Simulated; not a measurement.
Space group Pm-3m (No. 221). a = 4.905 Å, b = 4.905 Å, c = 4.905 Å, α = 90.00°, β = 90.00°, γ = 90.00°
```
atom site symmetry x y z
  Cs    1b m-3m  0.5000  0.5000  0.5000
  Pb    1a m-3m  0.0000  0.0000  0.0000
   F    3d    4/mm.m  0.5000  0.0000  0.0000
```

Equation of state of this CsPbF$_{3}$ structure (not necessarily the ground state), with shape and atoms relaxed at each volume where symmetry leaves them free. The calculation used an electronic-structure code, DFT PBE, scalar-relativistic, plane waves, PAW.

Cutoff 420 eV; k points 6×6×6 on the computed 5-atom cell (Γ-centred); Gaussian smearing, width 0.02 eV; no spin polarisation.

```json
{"V (Å³/atom)": "20.775", "E − E(largest V) (meV/atom)": "29.60", "P (GPa)": "6.79", "gap on mesh (eV)": "2.38"}
{"V (Å³/atom)": "21.483", "E − E(largest V) (meV/atom)": "4.50", "P (GPa)": "4.63", "gap on mesh (eV)": "2.55"}
{"V (Å³/atom)": "22.191", "E − E(largest V) (meV/atom)": "-11.86", "P (GPa)": "2.82", "gap on mesh (eV)": "2.71"}
{"V (Å³/atom)": "22.899", "E − E(largest V) (meV/atom)": "-20.86", "P (GPa)": "1.30", "gap on mesh (eV)": "2.84"}
{"V (Å³/atom)": "23.608", "E − E(largest V) (meV/atom)": "-23.66", "P (GPa)": "0.02", "gap on mesh (eV)": "2.96"}
{"V (Å³/atom)": "24.316", "E − E(largest V) (meV/atom)": "-21.31", "P (GPa)": "-1.06", "gap on mesh (eV)": "3.07"}
{"V (Å³/atom)": "25.024", "E − E(largest V) (meV/atom)": "-14.56", "P (GPa)": "-1.96", "gap on mesh (eV)": "3.16"}
{"V (Å³/atom)": "25.968", "E − E(largest V) (meV/atom)": "0.00", "P (GPa)": "-2.95", "gap on mesh (eV)": "3.27"}
```

Question: Fit a third-order Birch–Murnaghan equation to E(V).

Answer: V0 = 23.62 Å³/atom, B0 = 39 GPa, B0' = 4.8.

Spin-orbit coupling is left out, which matters for the bands of heavy elements.

Symmetry holds off the tilts and polar distortions that many cubic perovskites undergo.

Wall time of the runs with 5 atoms in the input, where recorded: PBE single point (7 runs), 3.2 to 4.1 s each; PBE cell relaxation, 10 s. They ran on one thread of Arm Neoverse V1. Launch command: `dft run input.yaml --threads 1 --pin off --max-ram 2560MiB --backend cpu --events-out ev --progress --plain --runs-dir out`. Each time covers all that its run computed. The hosts were shared, so the times are rough. The program was a development build.
